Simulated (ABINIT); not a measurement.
Runs of ABINIT 10.8.3 (patched build) on ScF3. It takes space group Pm-3m (No. 221, cubic). Conventional cell: a = 4.012 Å, b = 4.012 Å, c = 4.012 Å, α = 90.00°, β = 90.00°, γ = 90.00°. Sc (site symmetry m-3m) is surrounded by 6 F at 2.01 Å. F (site symmetry 4/mmm) has 2 Sc at 2.01 Å as nearest neighbours. 

```tsv
task	level	potentials or basis	k mesh	gap on the mesh (eV)	pressure (GPa)
band structure	LDA-Teter	JTH PAW LDA v2.0	7 × 7 × 7	6.23	-2.9
band structure	HCTH407	JTH PAW PBE v2.0	7 × 7 × 7	6.42	5.2
single point	LDA	JTH PAW LDA v2.0	4 × 4 × 4	(b)	-2.9
band structure	BP86	JTH PAW PBE v2.0	7 × 7 × 7	6.36	3.4
band structure	revPBE	JTH PAW PBE v2.0	7 × 7 × 7	6.42	6.1
band structure	WC	JTH PAW PBE v2.0	7 × 7 × 7	6.31	(a)
band structure	PW91	JTH PAW PBE v2.0	7 × 7 × 7	6.36	3.3
single point	LDA	JTH PAW LDA v2.0	6 × 6 × 6	6.21	-2.9
```

Alike in all rows: no spin polarisation; cell as given; cutoff (eV) 626; smearing fermi-dirac 0.05 eV.

**Question.** Estimate the missing entries.

**Answer.** (a) 1.0; (b) 6.20.

Caveats: the atomic spheres overlap; the PAW data sets were made with another functional, which shifts forces and pressure a little (some runs).

A k mesh can miss the band edges.

Runs at the PBE level aren't shown here.

Wall times with 4 atoms in the input: LDA single point (2 runs), 24 to 45 s each; LDA-Teter band structure, 47 s; revPBE band structure, 88 s; HCTH407 band structure, 94 s; PW91 band structure, 1.7 min; BP86 band structure, 1.8 min; WC band structure, 1.8 min. They ran on one thread of AMD EPYC 9R45 (Zen 5) or Arm Neoverse V2. This isn't a like-for-like benchmark. The hosts were shared with other jobs.
